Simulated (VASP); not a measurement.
Crystal: Ti3InC.

```
CELL_PARAMETERS angstrom
4.23556 0.00000 0.00000
0.00000 4.23556 0.00000
0.00000 0.00000 4.23556
ATOMIC_POSITIONS crystal
In 0.00000 0.00000 0.00000
Ti 0.00000 0.50000 0.50000
Ti 0.50000 0.00000 0.50000
Ti 0.50000 0.50000 0.00000
C 0.50000 0.50000 0.50000
```

The cell comes from a database or a generator and needn't be the stable form of this composition.

```yaml
Program: VASP 6.6.1
Task: single point
Functional: PBE
Potentials_or_basis: VASP PAW PBE potentials, release 64 (In_d, Ti_sv, C_s)
Cutoff: 900 eV
k_mesh: 6 × 6 × 6
Occupations: gaussian, width 0.02 eV
Spin: no spin polarisation
```

On this cell: pressure 1.3 GPa; largest force zero by symmetry; band gap on the k mesh none (metal or under the smearing width).

The same run follows on a disturbed copy (grid = ENCUT=900 k=6x6x6 ISMEAR=0 SIGMA=0.02 PREC=Accurate EDIFF=1e-08 LREAL=False ADDGRID=False LASPH=True; atoms moved at random, drawn with an rms of 0.1 Å):

```
In Ti C
1.0
     4.23556    0.00000    0.00000
     0.00000    4.23556    0.00000
     0.00000    0.00000    4.23556
In Ti C
1 3 1
Direct
  0.99989 0.98537 0.98118
  0.99552 0.50205 0.50100
  0.51097 0.02502 0.48278
  0.51064 0.52281 0.00218
  0.50252 0.51287 0.48252
```

Q: What changes?

A: The energy (extrapolated to zero smearing) moves by +39.6 meV/atom; pressure 2.3 GPa; largest force 1.582 eV/Å; band gap on the k mesh none (metal or under the smearing width).

Forces on the atoms (eV/Å):
```
In   0.295  0.845  0.268
Ti   0.787  0.349 -0.450
Ti  -0.329 -1.015  0.469
Ti  -0.324 -0.690 -1.386
C   -0.430  0.511  1.100
```

Stress tensor (GPa, compression positive):
```
2.24 0.21 0.06
0.21 2.40 0.11
0.06 0.11 2.34
```

Timing: of two timed runs behind this (PBE single point; inputs of 5 atoms), the shorter took 2.6 min of wall time and the longer 13 min, on one MPI rank of Intel Xeon Platinum 8375C (Ice Lake). Launch command: `mpirun -np 1 vasp_std > vasp.out`. The hosts were shared, so the times are rough.
